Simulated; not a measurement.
# TiRu: strong compression

An exercise on one series of results from a longer session: the logs are not shown, and one member is left open.

Computed with an electronic-structure code (DFT, PBE, all-electron LAPW, scalar-relativistic, unless a step's input says otherwise).

1 further run of the same task is left out (it didn't finish).

## The structure to begin with

The structure is cubic, space group Pm-3m (No. 221). Conventional cell: a = 3.067 Å, b = 3.067 Å, c = 3.067 Å, α = 90.00°, β = 90.00°, γ = 90.00°. Around Ti (site symmetry m-3m) lie 8 Ru at 2.66 Å. Ru (site symmetry m-3m) is surrounded by 8 Ti at 2.66 Å.

As a file:

```
Ti Ru
1.0
     3.06700    0.00000    0.00000
     0.00000    3.06700    0.00000
     0.00000    0.00000    3.06700
Ti Ru
1 1
Direct
  0.50000 0.50000 0.50000
  0.00000 0.00000 0.00000
```

Whether this phase is the stable one at these pressures isn't tested.

Atoms are numbered in the order of the input: Ti1, Ru2.

The first run:

input.yaml reads:

```yaml
crystal:
  lattice:
    - [3.067, 0.0, 0.0]
    - [0.0, 3.067, 0.0]
    - [0.0, 0.0, 3.067]
  atoms:
    - { symbol: Ti, position: [0.5, 0.5, 0.5] }
    - { symbol: Ru, position: [0.0, 0.0, 0.0] }
kpoints:
  mp_grid: { grid: [12, 12, 12] }
  band_path:
    path:
      - [0.0, 0.0, 0.0]
      - [0.0, 0.5, 0.0]
      - [0.5, 0.5, 0.0]
      - [0.0, 0.0, 0.0]
      - [0.5, 0.5, 0.5]
      - [0.0, 0.5, 0.0]
      - [0.5, 0.5, 0.5]
      - [0.5, 0.5, 0.0]
    npoints: 14
scf:
  occupations: { method: fermi_dirac, width: 0.05 }
hamiltonian:
  xc: pbe
  pseudopotentials: { kind: all_electron, lapw: { basis_error: 0.001 } }
output:
  forces: true
  stress: true
  eigenvalues: true
  populations: true
```

Launch:

```console
$ dft run input.yaml --threads 1 --pin off --max-ram 2048MiB --backend cpu --events-out ev --progress --plain --runs-dir out
```

Among the steps run: The reference volume, LAPW; Volume scaled by 0.75, LAPW; Volume scaled by 0.6, LAPW; Volume scaled by 0.45, LAPW.

One table of the session follows, with a row left open; its other results are not shown here.

```
method  volume over the first  volume (Å³/atom)  pressure (GPa)
  LAPW                      1            14.425            3.09
  LAPW                   0.75            10.819          121.63
  LAPW                    0.6             8.655          326.26
  LAPW                   0.45             6.491          871.65
   PAW                      1                 ?               ?
   PAW                   0.75            10.819          121.67
   PAW                    0.6             8.655          326.15
   PAW                   0.45             6.491          868.70
```

Estimate the missing values for PAW, 1.

The run gave: volume (Å³/atom): 14.425; pressure (GPa): 3.15.

Limits of these values: Warnings in the runs' records: stress scf threshold loose, gradients without spin orbit.

Cost: 12 timed runs behind this (inputs of 2 atoms) needed 2.1 to 32 s of wall time each (median 4.7 s), on one thread of Arm Neoverse V1. The hosts were shared, so the times are rough. The program was a development build.
